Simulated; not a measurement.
# H$_{4}$C: a sublattice moved along a line

The calculation used an electronic-structure code, DFT PBE+D3(BJ), scalar-relativistic, plane waves, PAW. The runs took a 420 eV cutoff, a Γ-centred 6×6×6 mesh and Gaussian smearing (0.05 eV). No spin polarisation. Energies are free energies at this smearing, counted from the undisturbed cell; pressure is positive in compression.

The undisturbed cell (as given, not relaxed at this level; it stands at 0.5 GPa, and it needn't be the usual structure):

```
H C
1.0
    -2.47892    2.47892    2.47892
     2.47892   -2.47892    2.47892
     2.47892    2.47892   -2.47892
H C
4 1
Cartesian
  1.8501 1.8501 -1.8501
  -1.8501 1.8501 1.8501
  1.8501 -1.8501 1.8501
  0.6289 0.6289 0.6289
  0.0000 0.0000 0.0000
```

Every C atom is moved by x along the Cartesian unit vector (0.707, -0.707, 0.000); the cell and all other atoms stay fixed.

```tsv
x (Å)	ΔE (meV/cell)	force along x on the moved atoms (eV/Å)	pressure (GPa)	gap on the mesh (eV)
-0.2000	1053.3	10.76	2.5	6.29
-0.1000	258.8	5.21	1.0	7.00
0.0000	0.0	0.00	0.5	7.70
0.0250	16.1	-1.29	0.5	7.52
0.0500	64.4	-2.58	0.6	7.35
0.0750	145.2	-3.89	0.8	7.17
0.1250	405.8	-6.55	?	?
0.1500	586.7	?	?	6.64
0.1750	802.3	-9.33	2.1	6.47
```

By symmetry 0.2000 repeats -0.2000, -0.1500 repeats 0.1500, 0.1000 repeats -0.1000, -0.0500 repeats 0.0500 in energy; the slope of the energy along the path changes sign there.

**Question.** Give the withheld values.

**Answer.** pressure (GPa) at x (Å) = 0.1250: 1.3; gap on the mesh (eV) at x (Å) = 0.1250: 6.82; force along x on the moved atoms (eV/Å) at x (Å) = 0.1500: -7.93; pressure (GPa) at x (Å) = 0.1500: 1.6.

Timing: 9 of the runs behind this (PBE+D3(BJ) single point; inputs of 5 atoms) took 1 to 3.6 s of wall time each (median 3.4 s), on one thread (processor not recorded). Launch command: `dft run input.yaml --threads 1 --pin off --max-ram 1228MiB --backend cpu --events-out ev --progress --plain --runs-dir out`. The program was a development build.
